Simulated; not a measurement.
## BW under changes of volume

One of the cells (10.376 Å³/atom); the others are scaled copies at fixed shape and fractional positions:

```xyz
4
Lattice="1.5809 -4.2411 0.0000 1.5809 4.2411 0.0000 0.0000 0.0000 3.0951" Properties=species:S:1:pos:R:3 pbc="T T T"
W     1.5809    3.0145    0.7738
W     1.5809   -3.0145    2.3213
B     1.5809    0.5176    0.7738
B     1.5809   -0.5176    2.3213
```

The cell comes from a database or a generator and needn't be the stable form of this composition.

* Program: an electronic-structure code
* Functional: r2SCAN
* Potentials or basis: all-electron LAPW, scalar-relativistic
* Cutoff: 251 eV (chosen from the basis error)
* Basis error allowed: 0.002 eV/atom
* k mesh: 9 × 9 × 9
* Occupations: fermi-dirac, width 0.05 eV
* Spin: no spin polarisation

```tsv
volume (Å³/atom)	energy over the lowest point (meV/atom)	pressure (GPa)	largest force (eV/Å)
9.754	?	?	?
9.961	16.67	14.6	0.119
10.169	3.22	6.3	0.055
10.376	0.00	-1.1	0.026
10.584	5.98	-7.9	0.060
10.791	20.26	-14.0	0.112
10.999	42.03	-19.5	0.161
```

Task: What does the run at 9.754 Å³/atom give?

Result: Energy over the lowest point 41.42 meV/atom; pressure 23.8 GPa; largest force 0.187 eV/Å.

Worked out: A Birch-Murnaghan fit of order 3 (a polynomial in V^(-2/3)) to the other rows has its minimum at 10.34 Å³/atom with B0 = V·E''(V) = 360 GPa and B' = 4.2 at fixed shape and positions, which overstates the stiffness. It gives 41.39 meV/atom at 9.754 Å³/atom, against the run's 41.42, and -dE/dV = 23.8 GPa, against 23.8.

Energies are extrapolated to zero smearing.

Time and hardware: 7 timed runs behind this (r2SCAN single point; inputs of 4 atoms) took 50 to 69 s of wall time each (median 54 s), on 2 threads of AMD EPYC 7R43 (Zen 3). Launch command: `dft run input.yaml --threads 2 --pin off --max-ram 6144MiB --backend cpu --events-out ev --progress --plain --runs-dir out`. The hosts were shared, so the times are rough. The program was a development build.
